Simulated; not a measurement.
# How far is PAW off for Pb?

```
CELL_PARAMETERS angstrom
3.03861 -1.75032 0.00000
3.03861 1.75032 0.00000
-2.11546 0.00000 6.09522
ATOMIC_POSITIONS crystal
Pb 0.09149 0.09149 0.27371
Pb 0.90851 0.90851 0.72629
```

Atoms are numbered in the order listed.

Structure from Materials Project entry mp-1057273 (possibly hypothetical), not relaxed further.

Spin–orbit coupling is left out, though it moves levels of the heavy atoms by tenths of an eV or more.

Levels of theory: DFT, r2SCAN, PAW with the program's default frozen-core files, scalar-relativistic; DFT, r2SCAN, all-electron PAW with datasets made for the crystal, scalar-relativistic; DFT, r2SCAN, all-electron LAPW, scalar-relativistic.

For PAW: a Γ-centred 11×11×6 k mesh, Fermi–Dirac smearing of 0.08 eV, cutoff 500 eV, no spin polarisation; the PAW files were made with PBE, and the program remakes their frozen cores for this functional. The crystal-made all-electron datasets (AE datasets) take a cutoff of 260 eV at this cell. LAPW targets a basis error of 0.5 meV/atom. The runs share mesh, smearing and spin set-up. Plane-wave (PAW) pressures include the program's estimate of the Pulay term.

Stress and pressure are positive in compression.

No spin–orbit coupling: at heavy atoms the gradients can be off by tens of per cent for that reason.

In a metal, gradients converge slowly with the k mesh: the values move by tens of per cent from one mesh to another, at times in sign, so only the comparison on one mesh counts.

Levels count from the Fermi level.

```json
{"quantity": "pressure (GPa)", "PAW": "-0.23", "AE datasets": "-0.22", "LAPW": "-0.22"}
{"quantity": "stress xx (GPa)", "PAW": "-0.49", "AE datasets": "-0.48", "LAPW": "-0.48"}
{"quantity": "stress zz (GPa)", "PAW": "0.30", "AE datasets": "0.32", "LAPW": "0.31"}
{"quantity": "stress xz (GPa)", "PAW": "-0.14", "AE datasets": "-0.14", "LAPW": "-0.14"}
{"quantity": "force on Pb1, z (eV/Å)", "PAW": "0.016", "AE datasets": "0.017", "LAPW": "0.017"}
{"quantity": "highest filled level at D (eV)", "PAW": "-0.039", "AE datasets": "-0.039", "LAPW": "-0.039"}
{"quantity": "highest filled level at D2 (eV)", "PAW": "-0.039", "AE datasets": "-0.039", "LAPW": "-0.039"}
{"quantity": "highest filled level at A (eV)", "PAW": "-0.295", "AE datasets": "-0.295", "LAPW": "-0.295"}
{"quantity": "lowest empty level at A (eV)", "PAW": "0.691", "AE datasets": "0.691", "LAPW": "0.691"}
{"quantity": "field gradient Vzz at Pb1 (10²¹ V/m²)", "PAW": "-4.75", "AE datasets": "-5.03", "LAPW": "–"}
```

PAW's pressure differs from the LAPW value by about 0.01 GPa or less.

Time and hardware: 3 timed runs behind this (inputs of 2 atoms) needed 83 s to 2.8 min of wall time each, on one thread (processor not recorded). The program was a development build.
